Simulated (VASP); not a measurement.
# Optical spectrum of independent particles: compounds in the rock-salt structure

PBE, spin-orbit coupling, independent-particle dielectric function, VASP 6.6.1. Cutoff, mesh and other numerical settings are chosen for each system.

| System | ε at zero frequency, electronic | Direct gap on the mesh (eV) |
|---|---|---|
| CaSe | 6.13 | 2.84 |
| SnSe | 38.66 | 0.63 |
| LiBr | 3.73 | 4.77 |
| KBr | 2.80 | 4.27 |
| RbBr | 2.78 | 4.20 |
| AgBr | 6.24 | 2.42 |
| BaTe | 7.28 | 1.41 |
| NaI | 3.73 | 3.30 |
| KI | 3.20 | 3.65 |

Limits: The pull between electron and hole is left out; the onset follows the functional's gap, which semilocal functionals make too small.

## Input for BaTe

INCAR:
```
PREC = Accurate
ENCUT = 230
ISMEAR = 0
SIGMA = 0.02
EDIFF = 1E-7
LASPH = True
KPAR = 4
LWAVE = True
LCHARG = False
LOPTICS = True
ALGO = Normal
NBANDS = 48
NEDOS = 2000
CSHIFT = 0.1
GGA = PE
LSORBIT = True
MAGMOM = 6*0
GGA_COMPAT = False
```

KPOINTS:
```
k-points
0
Gamma
  8 8 8
```

POSCAR:
```
BaTe
1.0
    0.0000000000      3.4100000000      3.4100000000
    3.4100000000      0.0000000000      3.4100000000
    3.4100000000      3.4100000000      0.0000000000
Ba Te
1 1
Direct
    0.0000000000      0.0000000000      0.0000000000
    0.5000000000      0.5000000000      0.5000000000
```

Commands:
```
cat potpaw_PBE.64/Ba_sv/POTCAR potpaw_PBE.64/Te/POTCAR > POTCAR
mpirun -np 4 vasp_ncl > vasp.out
```

Time and hardware: 9 timed runs behind this (inputs of 2 atoms) took 14 to 66 s of wall time each (median 18 s), on 4 MPI ranks of AMD EPYC 9R45 (Zen 5) or Intel Xeon 6975P-C (Granite Rapids). The hosts were shared with other jobs.
